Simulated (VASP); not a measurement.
# B6P: electric field gradients with r2SCAN

B6P:

```
CELL_PARAMETERS angstrom
2.98968 1.72609 3.94255
-2.98968 1.72609 3.94255
0.00000 -3.45219 3.94255
ATOMIC_POSITIONS crystal
B 0.18405 0.71733 0.18405
B 0.18405 0.18405 0.71733
B 0.71733 0.18405 0.18405
B 0.28267 0.81595 0.81595
B 0.81595 0.28267 0.81595
B 0.81595 0.81595 0.28267
B 0.01282 0.32656 0.01282
B 0.01282 0.01282 0.32656
B 0.32656 0.01282 0.01282
B 0.67344 0.98718 0.98718
B 0.98718 0.67344 0.98718
B 0.98718 0.98718 0.67344
P 0.40525 0.40525 0.40525
P 0.59475 0.59475 0.59475
```

The cell is a database's computed one.

- Program: VASP 6.6.1
- Task: electric field gradients
- Functional: r2SCAN
- Potentials or basis: VASP PAW PBE potentials, release 64 (B, P)
- Cutoff: 520 eV
- k mesh: 7 × 7 × 7
- Occupations: fermi-dirac, width 0.05 eV
- Spin: no spin polarisation
- Dipole correction: no
- Further INCAR settings: ALGO = Normal; EDIFF = 1e-08; NBANDS = 36

```json
{
 "Pressure": "-0.1 GPa",
 "Largest force": "0.010 eV/Å",
 "Band gap on the k mesh": "2.85 eV, indirect (least direct gap 2.88 eV)"
}
```

Forces on the atoms (eV/Å):
```
B    0.008 -0.004 -0.001
B    0.000  0.009 -0.001
B   -0.008 -0.004 -0.001
B    0.008  0.004  0.001
B   -0.008  0.004  0.001
B    0.000 -0.009  0.001
B   -0.007  0.004  0.001
B    0.000 -0.008  0.001
B    0.007  0.004  0.001
B   -0.007 -0.004 -0.001
B    0.007 -0.004 -0.001
B    0.000  0.008 -0.001
P    0.000  0.000  0.010
P    0.000  0.000 -0.010
```

Stress tensor (GPa, compression positive):
```
-0.12  0.00  0.00
 0.00 -0.12  0.00
 0.00  0.00 -0.04
```

Levels at points of the mesh, in eV from the valence-band top:
```csv
k point,band 19,band 20,band 21,band 22,band 23,band 24,band 25,band 26,band 27,band 28
"(0.00, 0.00, 0.00)",-1.47,-0.43,-0.43,-0.03,-0.03,4.72,4.80,4.80,4.99,5.88
```

Electric field gradients, principal values (V/Å²):
| atom | Vxx | Vyy | Vzz |
| --- | --- | --- | --- |
| 1 B | -0.109 | -0.614 | 0.723 |
| 2 B | -0.109 | -0.614 | 0.723 |
| 3 B | -0.109 | -0.614 | 0.723 |
| 4 B | -0.109 | -0.614 | 0.723 |
| 5 B | -0.109 | -0.614 | 0.723 |
| 6 B | -0.109 | -0.614 | 0.723 |
| 7 B | 6.414 | 9.650 | -16.064 |
| 8 B | 6.414 | 9.650 | -16.064 |
| 9 B | 6.414 | 9.650 | -16.064 |
| 10 B | 6.414 | 9.650 | -16.064 |
| 11 B | 6.414 | 9.650 | -16.064 |
| 12 B | 6.414 | 9.650 | -16.064 |
| 13 P | -42.983 | -42.983 | 85.967 |
| 14 P | -42.983 | -42.983 | 85.967 |

It took 5.7 min on 1 thread of Intel(R) Xeon(R) 6975P-C (Granite Rapids), with other jobs on the host, peak memory 0.33 GiB.

Caveat: the PAW data sets were made with another functional, which shifts forces and pressure a little; an odd mesh through Γ misses points on the zone boundary, where band edges often lie. r2SCAN opens gaps a little over a GGA but as a rule still falls short of measured ones.
